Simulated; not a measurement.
AgPdO2: what symmetry allows forces and stress to be

```
Ag Pd O
1.0
     3.00451    0.00000    0.00000
     0.00000    3.34717    0.00000
     0.00000    0.00000    5.42314
Ag Pd O
1 1 2
Direct
  0.50000 0.50000 0.50000
  0.00000 0.00000 0.00000
  0.50000 0.00000 0.24604
  0.50000 0.00000 0.78162
```

Level of theory: DFT PBEsol, scalar-relativistic, plane waves, PAW.

Cutoff 420 eV; k points 12×12×8 on the computed 4-atom cell (Γ-centred); Gaussian smearing, width 0.10 eV; no spin polarisation.

This distorted cell has space group Pmm2, with 4 operations.

Q: Without a calculation: in which directions can each atom feel a force?

A: A force must be left unchanged by every operation that keeps its atom in place, so it lies in the space that those operations leave fixed. Atoms that the group maps onto each other feel forces of one size.
| atom | site symmetry | operations at the site | equivalent to atom | allowed force (Cartesian) |
| --- | --- | --- | --- | --- |
| Ag1 | mm2 | 4 | 1 | along (0.00, 0.00, 1.00) |
| Pd2 | mm2 | 4 | 2 | along (0.00, 0.00, 1.00) |
| O3 | mm2 | 4 | 3 | along (0.00, 0.00, 1.00) |
| O4 | mm2 | 4 | 4 | along (0.00, 0.00, 1.00) |

That leaves 4 independent force components of 12, tied by 1 condition that the forces sum to zero, so 3 remain. A relaxation in this cell that keeps the symmetry moves the atoms in these directions alone.

Q: And the stress tensor?

A: It must be invariant under the point group, which leaves 3 independent components: yz, xz, xy vanish.

Q: Do the computed values obey this?

A: Yes. Forces (eV/Å):
```
Ag1  0.000  0.000  0.368
Pd2  0.000  0.000  2.073
O3   0.000  0.000  0.005
O4   0.000  0.000 -2.445
```

Stress (GPa, compression positive, xx yy zz yz xz xy): 4.46 -3.30 2.45 0.00 0.00 0.00. The program imposes the same operations on density, forces and stress, so this confirms the analysis and is no independent test of the calculation.

Spin polarisation was left out, and a magnetic state may lie lower.

The PBEsol single point behind this (4 atoms in its input) took 20 s of wall time on one thread (processor not recorded). The program was a development build.
